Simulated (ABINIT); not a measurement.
# ZrC (Fm-3m) in ABINIT: notebook, part 2 of 2

ABINIT 10.8.3 (patched build). The steps go on from the part before.

## 5. Single point, LDA (cell relaxed)

The input, run.abi:

```
# Pseudopotentials
pp_dirpath "./"
pseudos "Zr.upf, C.upf"

# Structure
acell 3.2834369741 3.2834369741 3.2834369741 Angstrom
rprim
     0.0000000000     0.7071067812     0.7071067812
     0.7071067812     0.0000000000     0.7071067812
     0.7071067812     0.7071067812     0.0000000000
ntypat 2
znucl 40 6
natom 2
typat 1 2
xcart
     4.3874537719     4.3874537719     4.3874537719
     0.0000000000     0.0000000000     0.0000000000
chkprim 0
chksymtnons 0
tolsym 1.0e-6

# Plane-wave basis
ecut 41.0

# k points
kptopt 1
ngkpt 8 8 8
nshiftk 1
shiftk 0.0 0.0 0.0

# Exchange and correlation
ixc 7

# Bands and occupations
nband 12
occopt 3
tsmear 0.05 eV

# SCF cycle
nstep 100
tolvrs 1.0e-10

# Output
iomode 3
prtwf 0
prtden 0
prteig 0
prtebands 0
enunit 2
```

Potentials or basis: PseudoDojo NC SR LDA v0.4.1 standard.

Command:

```console
$ mpirun --bind-to none -np 4 abinit run.abi > log 2>&1
```

run.abo:

```text
.Version 10.8.3 of ABINIT
 Symmetries : space group Fm -3 m (#225); Bravais cF (face-center cubic)
================================================================================
 Values of the parameters that define the memory need of the present run
     intxc =       0    ionmov =       0      iscf =       7    lmnmax =       6
     lnmax =       6     mgfft =      36  mpssoang =       3    mqgrid =    3001
     natom =       2  nloc_mem =       1    nspden =       1   nspinor =       1
    nsppol =       1      nsym =      48    n1xccc =    2501    ntypat =       2
    occopt =       3   xclevel =       1
       mpw =        2148          nfft =       46656          nkpt =          29
================================================================================
================================================================================

--------------------------------------------------------------------------------
------------- Echo of variables that govern the present computation ------------
--------------------------------------------------------------------------------
 -outvars: echo values of preprocessed input variables --------
            acell      6.2047966327E+00  6.2047966327E+00  6.2047966327E+00 Bohr
              amu      9.12240000E+01  1.20110000E+01
          chkprim           0
      chksymtnons           0
             ecut      4.10000000E+01 Hartree
           enunit           2
              ixc           7
         kptrlatt        8    0    0      0    8    0      0    0    8
          kptrlen      4.96383731E+01
            natom           2
            nband          12
            ngfft          36      36      36
             nkpt          29
            nstep         100
             nsym          48
           ntypat           2
           occopt           3
           prtden           0
        prtebands           0
           prteig           0
            prtwf           0
            rprim      0.0000000000E+00  7.0710678120E-01  7.0710678120E-01
                       7.0710678120E-01  0.0000000000E+00  7.0710678120E-01
                       7.0710678120E-01  7.0710678120E-01  0.0000000000E+00
          spgroup         225
           tolsym      1.00000000E-06
           tolvrs      1.00000000E-10
           tsmear      1.83746611E-03 Hartree
            typat      1  2
           xangst      2.3217405484E+00  2.3217405484E+00  2.3217405484E+00
                      -1.6241254349E-09 -1.6241255476E-09 -1.6241255476E-09
            xcart      4.3874537719E+00  4.3874537719E+00  4.3874537719E+00
                      -3.0691522660E-09 -3.0691524791E-09 -3.0691524791E-09
             xred      4.9999999965E-01  4.9999999965E-01  4.9999999965E-01
                      -3.4976467556E-10 -3.4976462698E-10 -3.4976462698E-10
            znucl       40.00000    6.00000

================================================================================

 chkinp: Checking input parameters for consistency.

================================================================================
== DATASET  1 ==================================================================

--- !DatasetInfo
iteration_state: {dtset: 1, }
dimensions: {natom: 2, nkpt: 29, mband: 12, nsppol: 1, nspinor: 1, nspden: 1, mpw: 2148, }
cutoff_energies: {ecut:  41.0, pawecutdg:  -1.0, }
electrons: {nelect:   1.60000000E+01, charge:   0.00000000E+00, occopt:   3.00000000E+00, tsmear:   1.83746611E-03, }
meta: {optdriver: 0, ionmov: 0, optcell: 0, iscf: 7, paral_kgb: 0, }
...

 Exchange-correlation functional for the present dataset will be:
  LDA: Perdew-Wang 92 LSD fit to Ceperley-Alder data - ixc=7
  J.P.Perdew and Y.Wang, PRB 45, 13244 (1992)

 Real(R)+Recip(G) space primitive vectors, cartesian coordinates (Bohr,Bohr^-1):
[... 59 lines left out ...]
convergence: {deltae:  4.263E-14, res2:  7.018E-12, residm:  1.934E-05, diffor: null, }
etotal    :  -5.67856111E+01
entropy   :   0.00000000E+00
fermie    :   4.24009192E-01
cartesian_stress_tensor: # hartree/bohr^3
- [  2.29377058E-06,   0.00000000E+00,   0.00000000E+00, ]
- [  0.00000000E+00,   2.29377058E-06,   0.00000000E+00, ]
- [  0.00000000E+00,   0.00000000E+00,   2.29377058E-06, ]
pressure_GPa:  -6.7485E-02
xred      :
- [  5.0000E-01,   5.0000E-01,   5.0000E-01, Zr]
- [ -3.4976E-10,  -3.4976E-10,  -3.4976E-10,  C]
cartesian_forces: # hartree/bohr
- [ -0.00000000E+00,  -0.00000000E+00,  -0.00000000E+00, ]
- [ -0.00000000E+00,  -0.00000000E+00,  -0.00000000E+00, ]
force_length_stats: {min:   0.00000000E+00, max:   0.00000000E+00, mean:   0.00000000E+00, }
...

 Integrated electronic density in atomic spheres:
 ------------------------------------------------
 Atom  Sphere_radius  Integrated_density
    1        2.00000          8.40051852
    2        2.00000          3.84471686
================================================================================

 ----iterations are completed or convergence reached----

 Mean square residual over all n,k,spin=   12.515E-08; max=  19.342E-06
 reduced coordinates (array xred) for    2 atoms
       0.499999999650      0.499999999650      0.499999999650
      -0.000000000350     -0.000000000350     -0.000000000350
 rms dE/dt=  0.0000E+00; max dE/dt=  0.0000E+00; dE/dt below (all hartree)
    1       0.000000000000      0.000000000000      0.000000000000
    2       0.000000000000      0.000000000000      0.000000000000

 cartesian coordinates (angstrom) at end:
    1      2.32174054840479     2.32174054840479     2.32174054840479
    2     -0.00000000162413    -0.00000000162413    -0.00000000162413

 cartesian forces (hartree/bohr) at end:
    1     -0.00000000000000    -0.00000000000000    -0.00000000000000
    2     -0.00000000000000    -0.00000000000000    -0.00000000000000
 frms,max,avg= 0.0000000E+00 0.0000000E+00   0.000E+00  0.000E+00  0.000E+00 h/b

 cartesian forces (eV/Angstrom) at end:
    1     -0.00000000000000    -0.00000000000000    -0.00000000000000
    2     -0.00000000000000    -0.00000000000000    -0.00000000000000
 frms,max,avg= 0.0000000E+00 0.0000000E+00   0.000E+00  0.000E+00  0.000E+00 e/A
 length scales=  6.204796632728  6.204796632728  6.204796632728 bohr
              =  3.283436974100  3.283436974100  3.283436974100 angstroms
 Fermi (or HOMO) energy (hartree) =   0.42401   Average Vxc (hartree)=  -0.47192
 Eigenvalues (hartree) for nkpt=  29  k points:
 kpt#   1, nband= 12, wtk=  0.00195, kpt=  0.0000  0.0000  0.0000 (reduced coord)
  -1.33199   -0.51378   -0.51378   -0.51378    0.01025    0.46109    0.46109    0.46109
   0.46426    0.46426    0.46426    0.53262
      occupation numbers for kpt#   1
   2.00000    2.00000    2.00000    2.00000    2.00000    0.00000    0.00000    0.00000
   0.00000    0.00000    0.00000    0.00000
 prteigrs : prtvol=0 or 1, do not print more k-points.

 Fermi (or HOMO) energy (eV) =  11.53788   Average Vxc (eV)= -12.84162
 Eigenvalues (   eV  ) for nkpt=  29  k points:
 kpt#   1, nband= 12, wtk=  0.00195, kpt=  0.0000  0.0000  0.0000 (reduced coord)
 -36.24529  -13.98078  -13.98078  -13.98078    0.27904   12.54696   12.54696   12.54696
  12.63307   12.63307   12.63307   14.49345
 prteigrs : prtvol=0 or 1, do not print more k-points.

--- !EnergyTerms
iteration_state     : {dtset: 1, }
comment             : Components of total free energy in Hartree
kinetic             :  1.84807927962363E+01
hartree             :  6.10736572826216E+00
xc                  : -1.21627046454528E+01
Ewald energy        : -4.77607475653380E+01
psp_core            :  2.20003804760510E+00
local_psp           : -2.87089005806270E+01
non_local_psp       :  5.05865000241329E+00
internal            : -5.67855062169009E+01
'-kT*entropy'       : -1.04905238700466E-04
total_energy        : -5.67856111221396E+01
total_energy_eV     : -1.54521519745862E+03
band_energy         : -3.66286631919277E+00
...

 Cartesian components of stress tensor (hartree/bohr^3)
  sigma(1 1)=  2.29377058E-06  sigma(3 2)=  0.00000000E+00
  sigma(2 2)=  2.29377058E-06  sigma(3 1)=  0.00000000E+00
  sigma(3 3)=  2.29377058E-06  sigma(2 1)=  0.00000000E+00

-Cartesian components of stress tensor (GPa)         [Pressure= -6.7485E-02 GPa]
- sigma(1 1)=  6.74850605E-02  sigma(3 2)=  0.00000000E+00
- sigma(2 2)=  6.74850605E-02  sigma(3 1)=  0.00000000E+00
- sigma(3 3)=  6.74850605E-02  sigma(2 1)=  0.00000000E+00

== END DATASET(S) ==============================================================
================================================================================

 -outvars: echo values of variables after computation  --------
            acell      6.2047966327E+00  6.2047966327E+00  6.2047966327E+00 Bohr
           etotal     -5.6785611122E+01
            fcart     -0.0000000000E+00 -0.0000000000E+00 -0.0000000000E+00
                      -0.0000000000E+00 -0.0000000000E+00 -0.0000000000E+00
            rprim      0.0000000000E+00  7.0710678120E-01  7.0710678120E-01
                       7.0710678120E-01  0.0000000000E+00  7.0710678120E-01
                       7.0710678120E-01  7.0710678120E-01  0.0000000000E+00
           strten      2.2937705848E-06  2.2937705848E-06  2.2937705848E-06
                       0.0000000000E+00  0.0000000000E+00  0.0000000000E+00
           xangst      2.3217405484E+00  2.3217405484E+00  2.3217405484E+00
                      -1.6241254349E-09 -1.6241255476E-09 -1.6241255476E-09
             xred      4.9999999965E-01  4.9999999965E-01  4.9999999965E-01
                      -3.4976467556E-10 -3.4976462698E-10 -3.4976462698E-10
 Calculation completed.
```

Results:

```yaml
Free_energy: -1545.2152 eV
Pressure: -0.1 GPa
Band_gap_on_the_k_mesh: none (metal or under the smearing width)
Valence_electrons_inside_the_program's_atomic_spheres: Zr 8.40; C 3.84
```

Levels at points of the mesh, in eV from the Fermi level:
```
           k point  band 5  band 6  band 7  band 8  band 9  band 10  band 11  band 12
(0.00, 0.00, 0.00)  -11.26    1.01    1.01    1.01    1.10     1.10     1.10     2.96
(0.50, 0.00, 0.00)   -7.92   -5.42   -3.02   -3.02    4.70     4.70     5.56     6.81
(0.50, 0.50, 0.00)  -10.09   -1.93   -1.88    0.16    0.16     4.70     5.94     5.94
```

## 6. The runs side by side

```csv
task,level,potentials or basis,cell,cutoff (eV),cell freedom (optcell),optimiser (ionmov),cutoff smearing ecutsm (Ha),force stop (Ha/bohr),gap on the mesh (eV),pressure (GPa)
single point,PBEsol,PseudoDojo NC SR PBEsol v0.4.1 standard,as given,1007,-,-,-,-,none,-8.5
relaxation of cell and atoms,LDA,PseudoDojo NC SR LDA v0.4.1 standard,relaxed,1116,2,2,0.5,2e-05,none,0.0
single point,LDA,PseudoDojo NC SR LDA v0.4.1 standard,cell relaxed,1116,-,-,-,-,none,-0.1
```

Alike in all rows: no spin polarisation; k mesh 8 × 8 × 8; smearing fermi-dirac 0.05 eV.

Absolute energies hang on the potentials; compare differences alone.
